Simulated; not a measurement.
## Rb: the effect of target pressure

Crystal: Rb.

```
Rb
1.0
    -2.80250    2.80250    2.80250
     2.80250   -2.80250    2.80250
     2.80250    2.80250   -2.80250
Rb
1
Direct
  0.00000 0.00000 0.00000
```

Alike in all runs:

| Property | Result |
| --- | --- |
| Program | unnamed code |
| Task | relaxation of cell and atoms |
| Functional | PBEsol |
| Potentials or basis | built-in PAW |
| Cutoff | 420 eV (not typed: the program's choice for these potentials) |
| k mesh | 7 × 7 × 7 |
| Occupations | fermi-dirac, width 0.05 eV |
| Spin | no spin polarisation |

Each run relaxes the cell or the atoms first.

```csv
target pressure,relaxed volume (Å³/atom)
0 GPa,86.05
2 GPa,60.52
5 GPa,?
10 GPa,37.64
20 GPa,25.63
30 GPa,21.13
```

**Question.** What does the run with target pressure 5 GPa give?

**Answer.** Relaxed volume 47.83 Å³/atom.

Worked out: A parabola through the other rows of the relaxed volume, of slope -3.86 Å³/atom per GPa there, gives 56.48 Å³/atom, against the run's 47.83.

Caveats: the plane-wave basis is chosen anew once the cell has moved, so the energies of steps on either side of that aren't comparable; the PAW data sets come from PBE, with cores solved anew for the run's functional, which leaves a small shift of forces and pressure; the volume moved by over 15 % (some runs).

Cost: 6 timed runs behind this (PBEsol cell relaxation) took 1.5 to 4.5 s of wall time each (median 2.4 s), on 2 threads of Intel Xeon 6975P-C (Granite Rapids). Launch command: `dft run input.yaml --threads 2 --pin off --max-ram 5632MiB --backend cpu --events-out ev --progress --plain --runs-dir out`. The hosts were shared, so the times are rough. The program was a development build.
